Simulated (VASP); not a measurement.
# BaO: band structure

BaO, Fm-3m (no. 225), 2 atoms in the cell. PBEsol; PAW potentials Ba_sv, O (PBE set).

What the run is for: bands; k points a path segment: 32; Route: KPOINTS_OPT.

## Input

INCAR:
```
GGA      = PS             # functional
ISMEAR   = 0              # smearing method
SIGMA    = 0.03           # smearing width, eV
LWAVE    = F              # write WAVECAR
LCHARG   = F              # write CHGCAR
NBANDS   = 30             # bands
PREC     = Accurate       # precision mode
LASPH    = T              # aspherical terms in the spheres
LREAL    = F              # projectors in reciprocal space
ALGO     = Normal         # electronic algorithm
EDIFF    = 1E-7           # SCF threshold, eV
NELM     = 120            # most SCF steps
GGA_COMPAT= F            
ENCUT    = 640            # plane-wave cutoff, eV
EFERMI   = MIDGAP        
```

KPOINTS:
```
Automatic mesh
0
Gamma
  9 9 9
  0 0 0
```

KPOINTS_OPT:
```
path GXWKGLUWLK,UX
32
line-mode
reciprocal
 0.0000000000  0.0000000000  0.0000000000  G
 0.5000000000  0.0000000000  0.5000000000  X

 0.5000000000  0.0000000000  0.5000000000  X
 0.5000000000  0.2500000000  0.7500000000  W

 0.5000000000  0.2500000000  0.7500000000  W
 0.3750000000  0.3750000000  0.7500000000  K

 0.3750000000  0.3750000000  0.7500000000  K
 0.0000000000  0.0000000000  0.0000000000  G

 0.0000000000  0.0000000000  0.0000000000  G
 0.5000000000  0.5000000000  0.5000000000  L

 0.5000000000  0.5000000000  0.5000000000  L
 0.6250000000  0.2500000000  0.6250000000  U

 0.6250000000  0.2500000000  0.6250000000  U
 0.5000000000  0.2500000000  0.7500000000  W

 0.5000000000  0.2500000000  0.7500000000  W
 0.5000000000  0.5000000000  0.5000000000  L

 0.5000000000  0.5000000000  0.5000000000  L
 0.3750000000  0.3750000000  0.7500000000  K

 0.6250000000  0.2500000000  0.6250000000  U
 0.5000000000  0.0000000000  0.5000000000  X
```

POSCAR:
```
BaO
1.0
    0.0000000000      2.7500000000      2.7500000000
    2.7500000000      0.0000000000      2.7500000000
    2.7500000000      2.7500000000      0.0000000000
Ba O
1 1
Direct
    0.0000000000      0.0000000000      0.0000000000
    0.5000000000      0.5000000000      0.5000000000
```

Commands:
```
cat potpaw_PBE.64/Ba_sv/POTCAR potpaw_PBE.64/O/POTCAR > POTCAR
mpirun -np 1 vasp_std > vasp.out
```

## Result

- Smallest gap over path and mesh (eV): 1.791
- Fermi level (eV): 2.762

Limits: PBEsol gaps are mostly well below measured ones; spin-orbit coupling is off, though it shifts bands of the heavy elements by a tenth of an eV or more.

VASP 6.6.1 took 129 s on 1 core (AMD EPYC 9R45 (Zen 5)), a shared host.
